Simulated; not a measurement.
## CrN: the effect of Hubbard term

Crystal: CrN.

```xyz
2
Lattice="0.0000 2.1999 2.1999 2.1999 0.0000 2.1999 2.1999 2.1999 0.0000" Properties=species:S:1:pos:R:3 pbc="T T T"
Cr    3.2998    3.2998    3.2998
N     0.0000    0.0000    0.0000
```

The cell comes from a database or a generator and needn't be the stable form of this composition.

Alike in all runs:

* Program: an electronic-structure code
* Task: projected density of states
* Functional: LDA
* Potentials or basis: built-in PAW
* Cutoff: 420 eV (not typed: the program's choice for these potentials)
* k mesh: 10 × 10 × 10
* Occupations: fermi-dirac, width 0.05 eV
* Spin: collinear spin, ferromagnetic start
* Starting moments: [3.0, 0.0] μB
* Hubbard projectors: ortho-atomic (the default)
* Double counting: fll (the default)

Task: One run gave: pressure -18.0 GPa; moment 1.67 μB. Which Hubbard term did it use?
A. Cr d U = 2 eV
B. Cr d U = 4 eV
C. Cr d U = 6 eV
D. none
E. Cr d U = 5 eV

Result: D.

```tsv
Hubbard term	pressure (GPa)	moment (μB)
none	-18.0	1.67
Cr d U = 1 eV	-12.7	2.05
Cr d U = 2 eV	-9.0	2.23
Cr d U = 3 eV	-5.8	2.33
Cr d U = 4 eV	10.8	2.95
Cr d U = 5 eV	15.2	3.00
Cr d U = 6 eV	18.3	3.00
Cr d U = 8 eV	25.1	3.00
```

Caveats: a cell with one magnetic atom can't hold antiferromagnetic order, which such compounds often take; the PAW data sets come from PBE, with cores solved anew for the run's functional, which leaves a small shift of forces and pressure; the density of states is complete only up to the lowest level of the last band computed; the magnetic or orbital state may not be the lowest (some runs).

Runs at the PBE level aren't shown here.

Timing: 8 timed runs behind this (inputs of 2 atoms) took 5.5 to 20 s of wall time each (median 6.6 s), on 2 threads of Arm Neoverse V2. Launch command: `dft run input.yaml --threads 2 --pin off --max-ram 5632MiB --backend cpu --events-out ev --progress --plain --runs-dir out`. The hosts were shared, so the times are rough. The program was a development build.
